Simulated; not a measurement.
**GdTl: one input, then a changed one**

Structure from Materials Project entry mp-19966 (possibly hypothetical), not relaxed further. The listed cell was then made from it by scaling, straining or moving an atom.

First run: DFT, LDA, PAW with the program's default frozen-core files, scalar-relativistic.

Command: `dft run input.yaml --threads 1 --pin off --max-ram 3072MiB --backend cpu --events-out ev --progress --plain --runs-dir out` The run took 17 s on 1 thread of Arm Neoverse V1, with other jobs on the host, peak memory 0.48 GiB.

```yaml
crystal:
  lattice:
    - [3.7879696838, 0.0, 0.0]
    - [0.0, 3.7879696838, 0.0]
    - [0.0, 0.0, 3.7879696838]
  atoms:
    - { symbol: Gd, position: [0.0, 0.0, 0.0], spin: 7.0 }
    - { symbol: Tl, position: [0.5, 0.5, 0.5] }
magnetization:
  spin_polarized: true
kpoints:
  mp_grid: { grid: [10, 10, 10] }
scf:
  occupations: { method: fermi_dirac, width: 0.05 }
hamiltonian:
  xc: lda
  pseudopotentials: { kind: paw }
output:
  forces: true
  stress: true
  eigenvalues: true
  efg: { contact_densities: true }
```

Result: converged; pressure -2.77 GPa; moment 7.19 μB; 10 SCF iterations.

Semilocal functionals without a Hubbard term describe localised f shells poorly; where the shell is localised, the real material differs.

Spin–orbit coupling is left out, though it moves levels of the heavy atoms by tenths of an eV or more.

The input is then changed:

```diff
@@ -10,5 +10,5 @@
   spin_polarized: true
 kpoints:
-  mp_grid: { grid: [10, 10, 10] }
+  mp_grid: { grid: [10, 10, 10], shift: [0.5, 0.5, 0.5] }
 scf:
   occupations: { method: fermi_dirac, width: 0.05 }
@@ -21,3 +21,8 @@
   eigenvalues: true
   efg: { contact_densities: true }
+  write_density: true
+  write_potential: true
+  elf: true
+  volumetric_format: npy
+accuracy: high
```

What does the second run give?

It converged; energy at zero smearing +1.6 meV/atom from the first run; pressure -2.80 GPa; moment 7.18 μB; 13 SCF iterations.
